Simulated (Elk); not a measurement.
CdSe (Cadmoselite):

```xyz
4
Lattice="4.3000 0.0000 0.0000 -2.1500 3.7239 0.0000 0.0000 0.0000 7.0200" Properties=species:S:1:pos:R:3 pbc="T T T"
Cd    2.1500    1.2413    3.5100
Cd    0.0000    2.4826    0.0000
Se    2.1500    1.2413    6.2127
Se    0.0000    2.4826    2.7027
```

Base run:

| Quantity | Value |
| --- | --- |
| Program | Elk 11.2.3 (patched build) |
| Functional | PBEsol |
| Potentials or basis | APW+lo |
| rgkmax | 8 |
| k mesh | 7 × 7 × 4 |
| Occupations | fermi-dirac, width 0.05 eV |
| Spin | no spin polarisation |

Its results: band gap on the k mesh 0.57 eV, direct; largest force 0.273 eV/Å.

The run is repeated on the same cell with these changes: functional from PBEsol to LDA. What comes out?

Band gap on the k mesh 0.43 eV, direct; largest force 0.260 eV/Å.

Not every run made on this cell is shown here.

Wall times with 4 atoms in the input: PBEsol band structure, 87 s; LDA band structure, 90 s. They ran on 4 threads of Arm Neoverse V2. The times give a sense of scale, and aren't a controlled comparison. The hosts were shared with other jobs, which can slow a run.
